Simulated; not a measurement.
## SrAl₂H₂: levels along high-symmetry lines

```
Sr Al H
1.0
     4.52530    0.00000    0.00000
    -2.26265    3.91902    0.00000
     0.00000    0.00000    4.72140
Sr Al H
1 2 2
Direct
  0.00000 0.00000 0.00000
  0.33333 0.66667 0.45890
  0.66667 0.33333 0.54110
  0.33333 0.66667 0.09760
  0.66667 0.33333 0.90240
```

Atoms are numbered in the order listed.

The cell is COD entry 1521079, as deposited and not checked against the literature; nothing was relaxed.

Method: DFT, PBE, all-electron LAPW, scalar-relativistic.

Settings: a Γ-centred 5×5×4 k mesh, Fermi–Dirac smearing of 0.03 eV, basis error target 1 meV/atom, no spin polarisation; the mesh is coarse along some axis.

Points in fractions of the reciprocal vectors of this cell: Γ (0, 0, 0), M (0.5, 0, 0), K (0.333, 0.333, 0), A (0, 0, 0.5), L (0.5, 0, 0.5), H (0.333, 0.333, 0.5). The path joins them by straight lines in the order Γ–M–K–Γ–A–L–H–A–L; legs that retrace an earlier one aren't tabulated. Energies are in eV from the Fermi level.

**Question.** List the levels at K between -8 and 1.5 eV.

**Answer.** -6.45 (×2), -3.11, -1.99 (×2), 1.06 (×2).

**Question.** List the levels at Γ between -8 and 1.5 eV.

**Answer.** -4.23, -3.31, -0.48 (×2), 0.45.

**Question.** List the levels at M between -8 and 1.5 eV.

**Answer.** -6.88, -6.32, -2.83, -1.90, -0.96, -0.12.

**Question.** What is the band gap?

**Answer.** none: bands cross the Fermi level, a metal.

The run behind this (5 atoms in its input) took 18 s of wall time on 2 threads (processor not recorded). The program was a development build.
